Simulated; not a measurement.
The system is GdSi2Rh2.

```xyz
5
Lattice="-2.0271 2.0271 5.0064 2.0271 -2.0271 5.0064 2.0271 2.0271 -5.0064" Properties=species:S:1:pos:R:3 pbc="T T T"
Gd    0.0000    0.0000    0.0000
Rh    2.0271    0.0000    2.5032
Rh    0.0000    2.0271    2.5032
Si    0.0000    0.0000    3.7735
Si    0.0000    0.0000    6.2393
```

The cell is a database's computed one.

Base run:

| Item | Value |
| --- | --- |
| Program | unnamed code |
| Functional | BLYP |
| Potentials or basis | built-in PAW |
| Cutoff | 420 eV |
| Density cutoff | 1680 eV |
| k mesh | 9 × 9 × 9 |
| Occupations | fermi-dirac, width 0.05 eV |
| Spin | collinear spin, ferromagnetic start |
| Starting moments | [7.0, 0.6, 0.6, 0.0, 0.0] μB |

Its results: band gap on the k mesh none (metal or under the smearing width); pressure 9.3 GPa; net moment 7.09 μB per cell; site moments Gd +6.95; Rh +0.02; Si -0.00 μB; largest force 0.309 eV/Å.

Q: After a change of settings the same cell gave: band gap on the k mesh none (metal or under the smearing width); pressure -6.9 GPa; net moment 7.10 μB per cell; site moments Gd +6.96; Rh +0.02; Si -0.00 μB; largest force 0.219 eV/Å. Which change was it?
A. functional from BLYP to PBEsol
B. functional from BLYP to r2SCAN; cutoff from 420 eV to 500 eV; density cutoff from 1680 eV to 2000 eV
C. functional from BLYP to LDA
D. functional from BLYP to PBEsol; potentials or basis from built-in PAW to built-in PAW earlier set; cutoff from 420 eV to 640 eV; density cutoff from 1680 eV to 5120 eV

A: C.

LDA binds more tightly than BLYP, so the same cell stands under less pressure.

Caveats: spin-orbit coupling is left out, which moves the levels of the heavy elements; without U or exact exchange the f levels are misplaced, which can close gaps and shift moments and volumes; the PAW data sets come from PBE, with cores solved anew for the run's functional, which leaves a small shift of forces and pressure; the potentials were made for another functional, which shifts forces and pressure (some runs).

Not every run made on this cell is shown here.

Wall time of the runs with 5 atoms in the input: LDA band structure, 27 s; BLYP band structure, 40 s; PBEsol band structure (2 runs), 54 to 76 s each; r2SCAN band structure, 84 s. They ran on 2 threads of various Arm Neoverse and Intel Xeon processors. Launch command: `dft run input.yaml --threads 2 --pin off --max-ram 5632MiB --backend cpu --events-out ev --progress --plain --runs-dir out`. Each time covers all that its run computed. The hosts were shared, so the times are rough. The program was a development build.
